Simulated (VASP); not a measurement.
# Ta2C (P-3m1) in VASP: further runs

The runs below take Ta2C through single point, with RPBE.

Program: VASP 6.6.1. These are calculated values, not measurements. Logs are shortened: lines on timing, memory, paths and dates and some standing lists are left out, and cuts for length are marked.

### Step 1. Starting point

The structure is trigonal, space group P-3m1 (No. 164). Conventional cell: a = 3.106 Å, b = 3.106 Å, c = 4.946 Å, α = 90.00°, β = 90.00°, γ = 120.00°. Around Ta (site symmetry 3m) lie 3 C at 2.18 Å. C (site symmetry -3m) has 6 Ta at 2.18 Å as nearest neighbours.

### Step 2. Single point, RPBE

run.py

```python
from ase.calculators.vasp import Vasp
from ase.dft.bandgap import bandgap
from ase.io import read

atoms = read('Ta2C.xyz')
calc = Vasp(
    directory='calc',
    xc='rpbe',
    pp='PBE',
    setups='materialsproject',
    prec='Accurate',
    encut=520,
    ediff=1e-06,
    ismear=0,
    sigma=0.02,
    lreal=False,
    lasph=True,
    nelm=80,
    algo='Normal',
    isif=2,
    lwave=False,
    lcharg=True,
    lelf=True,
    lvhar=True,
    kpts=[10, 10, 6],
    gamma=True,
    nbands=20,
)
atoms.calc = calc

print('energy (eV):', atoms.get_potential_energy())
print('free energy (eV):', atoms.get_potential_energy(force_consistent=True))
print('forces (eV/A):')
print(atoms.get_forces())
print('stress (eV/A^3, Voigt):', atoms.get_stress())
print('Fermi level (eV):', calc.get_fermi_level())
gap, top, bottom = bandgap(calc)
print('band gap (eV):', gap, 'from (spin, k, band)', top, 'to', bottom)
```

Ta2C.xyz

```xyz
3
Lattice="3.1059000000 0.0000000000 0.0000000000 -1.5529500000 2.6897883016 0.0000000000 0.0000000000 0.0000000000 4.9464000000" Properties=species:S:1:pos:R:3 pbc="T T T"
Ta     1.5529500002      0.8965961004      3.6998577360
Ta    -0.0000000002      1.7931922012      1.2465422640
C      0.0000000000      0.0000000000      0.0000000000
```

Potentials or basis: VASP PAW PBE potentials, release 64 (Ta_pv, C).

Run with:

```console
> python run.py
```

The log of the run:

```text
energy (eV): -33.17685683
free energy (eV): -33.17697394
forces (eV/A):
[[-0.         -0.         -0.29882623]
 [ 0.          0.          0.29882623]
 [-0.          0.          0.        ]]
stress (eV/A^3, Voigt): [-0.05165229 -0.05165229 -0.0481705  -0.         -0.         -0.        ]
Fermi level (eV): 6.68774332
band gap (eV): 0.0 from (spin, k, band) (None, None, None) to (None, None, None)
```

OUTCAR:

```text
ENCUT = 520.000000
   EDIFF = 1.00e-06
   GGA = RP
   PREC = Accurate
   ISIF = 2
   ISMEAR = 0
   NELM = 80
   LASPH = .TRUE.
   LREAL = .FALSE.

 ion  position               nearest neighbor table
   1  0.667  0.333  0.748-   3 2.18   3 2.18   3 2.18   2 3.04   2 3.04   2 3.04   2 3.07   2 3.07
                             2 3.07
   2  0.333  0.667  0.252-   3 2.18   3 2.18   3 2.18   1 3.04   1 3.04   1 3.04   1 3.07   1 3.07
                             1 3.07
   3  0.000  0.000  0.000-   1 2.18   2 2.18   1 2.18   2 2.18   1 2.18   2 2.18

  LATTYP: Found a hexagonal cell.
 ALAT       =     3.1059000000
 C/A-ratio  =     1.5925818603

  Lattice vectors:

 A1 = (   3.1059000000,   0.0000000000,   0.0000000000)
 A2 = (  -1.5529500000,   2.6897883016,   0.0000000000)
 A3 = (   0.0000000000,   0.0000000000,   4.9464000000)

Analysis of symmetry for initial positions (statically):
=====================================================================
 Subroutine PRICEL returns:
 Original cell was already a primitive cell.

 Routine SETGRP: Setting up the symmetry group for a
 hexagonal supercell.

 Subroutine GETGRP returns: Found 12 space group operations
 (whereof 12 operations were pure point group operations)
 out of a pool of 24 trial point group operations.

The static configuration has the point symmetry D_3d.

Analysis of symmetry for dynamics (positions and initial velocities):
=====================================================================
 Subroutine PRICEL returns:
 Original cell was already a primitive cell.

 Routine SETGRP: Setting up the symmetry group for a
 hexagonal supercell.

 Subroutine GETGRP returns: Found 12 space group operations
 (whereof 12 operations were pure point group operations)
 out of a pool of 24 trial point group operations.

The dynamic configuration has the point symmetry D_3d.

 Subroutine INISYM returns: Found 12 space group operations
 (whereof 12 operations are pure point group operations),
 and found     1 'primitive' translations

----------------------------------------------------------------------------------------

                                     Primitive cell

  volume of cell :      41.3233

  direct lattice vectors                    reciprocal lattice vectors
     3.105900000  0.000000000  0.000000000     0.321967868  0.185888235  0.000000000
    -1.552950000  2.689788302  0.000000000     0.000000000  0.371776470  0.000000000
     0.000000000  0.000000000  4.946400000     0.000000000  0.000000000  0.202167233

  length of vectors
     3.105900000  3.105900000  4.946400000     0.371776470  0.371776470  0.202167233

  position of ions in fractional coordinates (direct lattice)
     0.666666667  0.333333333  0.747990000
     0.333333333  0.666666667  0.252010000
     0.000000000  0.000000000  0.000000000

  ion indices of the primitive-cell ions
   primitive index   ion index
                 1           1
                 2           2
                 3           3

----------------------------------------------------------------------------------------

 KPOINTS: KPOINTS created by Atomic Simulation Env

Automatic generation of k-mesh.
 Grid dimensions read from file:
 generate k-points for:   10   10    6

 Generating k-lattice:

  Cartesian coordinates                     Fractional coordinates (reciprocal lattice)
     0.032196787  0.018588824  0.000000000     0.100000000  0.000000000  0.000000000
     0.000000000  0.037177647  0.000000000     0.000000000  0.100000000  0.000000000
     0.000000000  0.000000000  0.033694539     0.000000000  0.000000000  0.166666667

  Length of vectors
     0.037177647  0.037177647  0.033694539

  Shift w.r.t. Gamma in fractional coordinates (k-lattice)
     0.000000000  0.000000000  0.000000000

 Subroutine IBZKPT returns following result:
 ===========================================

 Found     72 irreducible k-points:

 Following reciprocal coordinates:
            Coordinates               Weight
  0.000000  0.000000  0.000000      1.000000
  0.100000 -0.000000  0.000000      6.000000
  0.200000 -0.000000  0.000000      6.000000
  0.300000  0.000000  0.000000      6.000000
  0.400000  0.000000  0.000000      6.000000
  0.500000  0.000000  0.000000      3.000000
[... 42 lines left out ...]
 -0.100000  0.300000  0.333333     12.000000
  0.300000  0.100000  0.333333     12.000000
 [... further k-points ...]
   k-points           NKPTS =     72   k-points in BZ     NKDIM =     72   number of bands    NBANDS=     20
   number of dos      NEDOS =    301   number of ions     NIONS =      3
   total plane-waves  NPLWV =  23040
   dimension x,y,z NGX =    24 NGY =   24 NGZ =   40
   dimension x,y,z NGXF=    48 NGYF=   48 NGZF=   80
   ions per type =               2   1
   NGX,Y,Z   is equivalent  to a cutoff of  12.85, 12.85, 13.44 a.u.
   NGXF,Y,Z  is equivalent  to a cutoff of  25.69, 25.69, 26.89 a.u.
 SYSTEM =  unknown system
   PREC   = accura    normal or accurate (medium, high low for compatibility)
   ISTART =      0    job   : 0-new  1-cont  2-samecut
   ICHARG =      2    charge: 1-file 2-atom 10-const
   ISPIN  =      1    spin polarized calculation?
   LNONCOLLINEAR =      F non collinear calculations
   LSORBIT =      F    spin-orbit coupling
   LASPH  =      T    aspherical Exc in radial PAW
   ENCUT  =  520.0 eV  38.22 Ry    6.18 a.u.   5.77  5.77  9.20*2*pi/ulx,y,z
   NELM   =     80;   NELMIN=  2; NELMDL= -5     # of ELM steps
   EDIFF  = 0.1E-05   stopping-criterion for ELM
   LREAL  =      F    real-space projection
   EDIFFG = 0.1E-04   stopping-criterion for IOM
   NSW    =      0    number of steps for IOM
   IBRION =     -1    ionic relax: 0-MD 1-quasi-New 2-CG
   NFREE  =      0    steps in history (QN), initial steepest desc. (CG)
   ISIF   =      2    stress and relaxation
   ISYM   =      2    0-nonsym 1-usesym 2-fastsym
   POTIM  = 0.5000    time-step for ionic-motion
   TEBEG  =    0.0;   TEEND  =   0.0 temperature during run
   PSTRESS=    0.0 pullay stress
   NELECT =      26.0000    total number of electrons
   NUPDOWN=      -1.0000    fix difference up-down
   EMIN   =  10.00;   EMAX   =-10.00  energy-range for DOS
   EFERMI =   0.00;   METHOD = LEGACY
   ISMEAR =     0;   SIGMA  =   0.02  broadening in eV -4-tet -1-fermi 0-gaus
   EFERMI_NEDOS =   21; number of points for ismear=-14 and -15
   IALGO  =     38    algorithm
   IMIX   =      4    mixing-type and parameters
     AMIX     =   0.40;   BMIX     =  1.00
     AMIX_MAG =   1.60;   BMIX_MAG =  1.00
  volume/ion in A,a.u.               =      13.77        92.95
  Fermi-wavevector in a.u.,A,eV,Ry     =   1.402817  2.650940 26.774843  1.967895
  Thomas-Fermi vector in A             =   2.525541
   LORBIT       =      0    0 simple, 1 ext, 2 COOP (PROOUT), +10 PAW based schemes
   GGA     = RP    functional components
   LHFCALC =     F    Hartree Fock is set to
   AEXX    =    0.0000 exact exchange contribution
   IVDW    =     0    specifies the selected vdW correction
   LEPSILON=     F    determine dielectric tensor
   LRPA    =     F    only Hartree local field effects (RPA)
 non-spin polarized calculation
 Gauss-broadening in eV      SIGMA  =   0.02
  energy-cutoff  :      520.00
  volume of cell :       41.32
 maximum number of plane-waves:      1132
 NGX is ok and might be reduce to    24
   NGX = 11   NGY = 11   NGZ = 19

 number of electron      26.0000001 magnetization

 Free energy of the ion-electron system (eV)
  ---------------------------------------------------
  ext. energy  EPLUGINS =         0.00000000
  ---------------------------------------------------
  free energy    TOTEN  =       -33.17697394 eV

  energy without entropy =      -33.17673971  energy(sigma->0) =      -33.17685683

 E-fermi :   6.6877     XC(G=0): -12.7149

 val. band max:        6.6829313530   @ k =   0.1000  -0.0000   0.1667
 cond. band min:       6.6916494370   @ k =   0.0000   0.1000   0.3333
 fundamental gap:      0.0087180841
 Fermi energy:         6.6877433195

 k-point     1 :       0.0000    0.0000    0.0000
  band No.  band energies     occupation
      1     -28.2276      2.00000
      2     -27.5541      2.00000
      3     -27.5541      2.00000
      4     -27.4443      2.00000
      5     -27.4443      2.00000
      6     -27.3633      2.00000
[... 909 lines left out ...]
     19      12.0660      0.00000
     20      13.1616      0.00000

 [... further k-points ...]

------------------------ aborting loop because EDIFF is reached ----------------------------------------

  FORCE on cell =-STRESS in cart. coord.  units (eV):
  Direction    XX          YY          ZZ          XY          YZ          ZX
  --------------------------------------------------------------------------------------
  -------------------------------------------------------------------------------------
  Total        2.1344414      2.1344414      1.9905624      0.0000000      0.0000000      0.0000000
  in kB       82.7560984     82.7560984     77.1776528      0.0000000      0.0000000      0.0000000
  external PRESSURE =      80.8966165 kB  Pullay stress =       0.0000000 kB

 VOLUME and BASIS-vectors are now :
 -----------------------------------------------------------------------------
  energy-cutoff  :      520.00
  volume of cell :       41.32
      direct lattice vectors                 reciprocal lattice vectors
     3.105900000  0.000000000  0.000000000     0.321967868  0.185888235  0.000000000
    -1.552950000  2.689788302  0.000000000     0.000000000  0.371776470  0.000000000
     0.000000000  0.000000000  4.946400000     0.000000000  0.000000000  0.202167233

 POSITION                                       TOTAL-FORCE (eV/Angst)
 -----------------------------------------------------------------------------------
      1.55295      0.89660      3.69986        -0.000000     -0.000000     -0.298826
     -0.00000      1.79319      1.24654         0.000000      0.000000      0.298826
      0.00000      0.00000      0.00000        -0.000000      0.000000      0.000000
 -----------------------------------------------------------------------------------
    total drift:                               -0.000000      0.000000     -0.000000

  FREE ENERGIE OF THE ION-ELECTRON SYSTEM (eV)
  ---------------------------------------------------
  free  energy   TOTEN  =       -33.1769739375 eV

  energy  without entropy=      -33.1767397146  energy(sigma->0) =      -33.17685683
```

INCAR:

```text
ENCUT = 520.000000
SIGMA = 0.020000
EDIFF = 1.00e-06
ALGO = Normal
GGA = RP
PREC = Accurate
ISIF = 2
ISMEAR = 0
NBANDS = 20
NELM = 80
LASPH = .TRUE.
LCHARG = .TRUE.
LELF = .TRUE.
LVHAR = .TRUE.
LWAVE = .FALSE.
LREAL = .FALSE.
```

It took 35 s on 1 thread of Intel Xeon Platinum 8488C (Sapphire Rapids), shared host; peak memory 0.19 GiB.

Results:

- Free energy: -33.1770 eV
- Pressure: 8.1 GPa
- Largest force: 0.299 eV/Å
- Band gap on the k mesh: none (metal or under the smearing width)

Forces on the atoms (eV/Å):
```
Ta   0.000  0.000 -0.299
Ta   0.000  0.000  0.299
C    0.000  0.000  0.000
```

Stress tensor (GPa, compression positive):
```
8.28 0.00 0.00
0.00 8.28 0.00
0.00 0.00 7.72
```

Levels at points of the mesh, in eV from the Fermi level:
```
           k point  band 11  band 12  band 13  band 14  band 15  band 16
(0.00, 0.00, 0.00)    -3.13    -0.03     0.50     0.50     1.12     1.12
(0.50, 0.00, 0.00)    -3.72    -1.85    -0.33     3.29     3.43     4.59
(0.00, 0.00, 0.50)    -1.82    -1.64    -0.28    -0.28     2.90     2.90
(0.50, 0.00, 0.50)    -2.55    -1.24    -1.06     1.52     1.55     4.28
```

Caveat: the PAW data sets were made with another functional, which shifts forces and pressure a little.

### Step 3. Single point, RPBE

INCAR

```
ALGO     = Normal         # electronic algorithm
EDIFF    = 1E-6           # SCF threshold, eV
ENCUT    = 520            # plane-wave cutoff, eV
GGA      = RP             # functional
ISIF     = 2              # what is computed and relaxed
ISMEAR   = 0              # smearing method
LASPH    = True           # aspherical terms in the spheres
LCHARG   = False          # write CHGCAR
LREAL    = False          # projectors in reciprocal space
LWAVE    = False          # write WAVECAR
NBANDS   = 20             # bands
NELM     = 60             # most SCF steps
PREC     = Accurate       # precision mode
SIGMA    = 0.05           # smearing width, eV
```

KPOINTS

```
k-points
0
Gamma
  10 10 6
```

POSCAR

```
Ta2C
1.0
    3.1059000000      0.0000000000      0.0000000000
   -1.5529500000      2.6897883016      0.0000000000
    0.0000000000      0.0000000000      4.9464000000
Ta C
2 1
Cartesian
    1.5529500002      0.8965961004      3.6998577360
   -0.0000000002      1.7931922012      1.2465422640
    0.0000000000      0.0000000000      0.0000000000
```

Potentials or basis: VASP PAW PBE potentials, release 64 (Ta_pv, C).

Run with:

```console
> cat potpaw_PBE.64/Ta_pv/POTCAR potpaw_PBE.64/C/POTCAR > POTCAR
> mpirun -np 1 vasp_std > vasp.out
```

It took 36 s on 1 thread of Intel Xeon Platinum 8488C (Sapphire Rapids), shared host; peak memory 0.2 GiB.

Results (log left out):

| Property | Result |
| --- | --- |
| Free energy | -33.1775 eV |
| Pressure | 8.1 GPa |
| Largest force | 0.302 eV/Å |
| Band gap on the k mesh | none (metal or under the smearing width) |

Forces on the atoms (eV/Å):
```
Ta   0.000  0.000 -0.302
Ta   0.000  0.000  0.302
C    0.000  0.000  0.000
```

Stress tensor (GPa, compression positive):
```
8.32 0.00 0.00
0.00 8.32 0.00
0.00 0.00 7.63
```

Levels at points of the mesh, in eV from the Fermi level:
| k point | band 11 | band 12 | band 13 | band 14 | band 15 | band 16 |
| --- | --- | --- | --- | --- | --- | --- |
| (0.00, 0.00, 0.00) | -3.13 | -0.04 | 0.49 | 0.49 | 1.11 | 1.11 |
| (0.50, 0.00, 0.00) | -3.73 | -1.86 | -0.33 | 3.28 | 3.42 | 4.58 |
| (0.00, 0.00, 0.50) | -1.82 | -1.65 | -0.28 | -0.28 | 2.90 | 2.90 |
| (0.50, 0.00, 0.50) | -2.56 | -1.25 | -1.06 | 1.51 | 1.54 | 4.27 |

Caveat: the PAW data sets were made with another functional, which shifts forces and pressure a little. The run has no spin-orbit coupling, so splittings on Ta are missing.

### Step 4. Single point, RPBE

run.py, as its differences from that of step 2:

```diff
@@ -2,5 +2,12 @@
 from ase.dft.bandgap import bandgap
-from ase.io import read
+from ase.spacegroup import crystal
 
-atoms = read('Ta2C.xyz')
+atoms = crystal(
+    ['Ta', 'C'],
+    basis=[[0.6666666667, 0.3333333333, 0.74799], [0.0, 0.0, 0.0]],
+    spacegroup=164,
+    setting=1,
+    cellpar=[3.1059, 3.1059, 4.9464, 90.0, 90.0, 120.0],
+    primitive_cell=True,
+)
 calc = Vasp(
@@ -9,8 +16,8 @@
     pp='PBE',
-    setups='materialsproject',
+    setups='recommended',
     prec='Accurate',
     encut=520,
-    ediff=1e-06,
+    ediff=1e-07,
     ismear=0,
-    sigma=0.02,
+    sigma=0.05,
     lreal=False,
@@ -21,5 +28,3 @@
     lwave=False,
-    lcharg=True,
-    lelf=True,
-    lvhar=True,
+    lcharg=False,
     kpts=[10, 10, 6],
```

Run with:

```console
> python run.py
```

Run time: 42 s. Hardware: 1 thread of Intel Xeon Platinum 8488C (Sapphire Rapids), shared host; peak memory 0.19 GiB.

Results (log left out):

```
Free energy            : -33.1775 eV
Pressure               : 8.1 GPa
Largest force          : 0.302 eV/Å
Band gap on the k mesh : none (metal or under the smearing width)
```

Forces on the atoms (eV/Å):
```
Ta   0.000  0.000 -0.302
Ta   0.000  0.000  0.302
C    0.000  0.000  0.000
```

Stress tensor (GPa, compression positive):
```
8.32 0.00 0.00
0.00 8.32 0.00
0.00 0.00 7.63
```

Levels at points of the mesh, in eV from the Fermi level:
```tsv
k point	band 10	band 11	band 12	band 13	band 14	band 15	band 16	band 17
(0.00, 0.00, 0.00)	-3.65	-3.13	-0.04	0.49	0.49	1.11	1.11	2.37
(0.50, 0.00, 0.00)	-4.05	-3.73	-1.86	-0.33	3.28	3.42	4.58	5.02
(0.00, 0.00, 0.50)	-3.89	-1.82	-1.65	-0.28	-0.28	2.90	2.90	3.46
(0.50, 0.00, 0.50)	-3.63	-2.56	-1.25	-1.06	1.51	1.54	4.27	4.79
```

Caveat: the PAW data sets were made with another functional, which shifts forces and pressure a little. The run has no spin-orbit coupling, so splittings on Ta are missing.

### Step 5. The reference run

An earlier run on the cell as given: functional PBE; potentials or basis VASP PAW PBE potentials, release 64 (Ta_pv, C); cutoff 520 eV; k mesh 10 × 10 × 6; occupations fermi-dirac, width 0.05 eV; no spin polarisation.

- Pressure: 4.4 GPa
- Largest force: 0.235 eV/Å
- Band gap on the k mesh: none (metal or under the smearing width)

### Step 6. The runs side by side

| level | smearing | gap on the mesh (eV) | pressure (GPa) | largest force (eV/Å) |
| --- | --- | --- | --- | --- |
| RPBE | gaussian 0.02 eV | none | 8.1 | 0.30 |
| RPBE | gaussian 0.05 eV | none | 8.1 | 0.30 |
| PBE | fermi-dirac 0.05 eV | none | 4.4 | 0.23 |

Alike in all rows: task single point; potentials or basis VASP PAW PBE potentials, release 64 (Ta_pv, C); no spin polarisation; cell as given; k mesh 10 × 10 × 6; cutoff (eV) 520.

Every run on the cell as given and a fine mesh finds a metal. The pressure there spans 4.4 GPa (PBE) to 8.1 GPa (RPBE); a positive pressure means that this level wants a larger cell, a negative one a smaller.

Caveats: the PAW data sets were made with another functional, which shifts forces and pressure a little (some runs).

Total energies depend on the potentials used, so only differences within one code and one set of settings carry meaning.
